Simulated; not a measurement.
**Be2C: strain and displacement**

```
CELL_PARAMETERS angstrom
0.00000 2.16500 2.16500
2.16500 0.00000 2.16500
2.16500 2.16500 0.00000
ATOMIC_POSITIONS crystal
Be 0.25000 0.25000 0.25000
Be 0.75000 0.75000 0.75000
C 0.00000 0.00000 0.00000
```

Atoms are numbered in the order listed.

Conventional cell: a = 4.330 Å, b = 4.330 Å, c = 4.330 Å, α = 90.00°, β = 90.00°, γ = 90.00°. Around Be (atom 1) lie 4 C at 1.87 Å. C (atom 3) has 8 Be at 1.87 Å as nearest neighbours.

The cell comes from COD entry 9009053, which wasn't checked; take it as a given geometry.

Theory: DFT, LDA, all-electron PAW with datasets made for the crystal, scalar-relativistic.

Numerical set-up: a Γ-centred 14×14×14 k mesh, Fermi–Dirac smearing of 0.08 eV, cutoff 340 eV (chosen by the program for this cell), no spin polarisation.

The unchanged cell is at -8.78 GPa.

Semilocal functionals give too small gaps.

x, y and z are the Cartesian axes of the cell as listed; fractional coordinates follow a strain, and an engineering shear is twice the off-diagonal strain component.

Vzz stands for the principal value of largest size of the field-gradient tensor, whatever its axis.

With equal xy, yz and zx engineering shear strains of -2 %: energy change +5 meV/atom; stress change (xx, yy, zz, yz, xz, xy) 0.28, 0.28, 0.28, 4.16, 4.16, 4.16 GPa, compression positive; change of the force on Be2 (0.032, 0.032, 0.032) eV/Å; Vzz in 10²¹ V/m²: Be1 0 → -0.08 (η = 0.00), C3 0 → -0.50 (η = 0.00); gap on the k mesh 1.18 → 1.09 eV.

Task: With this change (equal xy, yz and zx engineering shear strains of -1 %), what becomes of the energy and stress and forces and field gradients and gap?

Result: Energy change +1 meV/atom; stress change (xx, yy, zz, yz, xz, xy) 0.07, 0.07, 0.07, 2.05, 2.05, 2.05 GPa, compression positive; change of the force on Be2 (0.019, 0.019, 0.019) eV/Å; Vzz in 10²¹ V/m²: Be1 0 → -0.04 (η = 0.00), C3 0 → -0.25 (η = 0.00); gap on the k mesh 1.18 → 1.13 eV.

Task: With this change (equal xy, yz and zx engineering shear strains of +1 %), what becomes of the energy and stress and forces and field gradients and gap?

Result: Energy change +1 meV/atom; stress change (xx, yy, zz, yz, xz, xy) 0.07, 0.07, 0.07, -1.99, -1.99, -1.99 GPa, compression positive; change of the force on Be1 (0.026, 0.026, 0.026) eV/Å; Vzz in 10²¹ V/m²: Be1 0 → 0.04 (η = 0.00), C3 0 → 0.25 (η = 0.00); gap on the k mesh 1.18 → 1.15 eV.

With equal xy, yz and zx engineering shear strains of +2 %: energy change +5 meV/atom; stress change (xx, yy, zz, yz, xz, xy) 0.26, 0.26, 0.26, -3.93, -3.93, -3.93 GPa, compression positive; change of the force on Be1 (0.057, 0.057, 0.057) eV/Å; Vzz in 10²¹ V/m²: Be1 0 → 0.08 (η = 0.00), C3 0 → 0.50 (η = 0.00); gap on the k mesh 1.18 → 1.12 eV.

Cost: 5 timed runs behind this (inputs of 3 atoms) took 4.8 to 14 s of wall time each (median 13 s), on one thread of Arm Neoverse V1 or Intel Xeon 6975P-C (Granite Rapids). Launch command: `dft run input.yaml --threads 1 --pin off --max-ram 4096MiB --backend cpu --events-out ev --progress --plain --runs-dir out`. The hosts were shared, and the program was a development build.
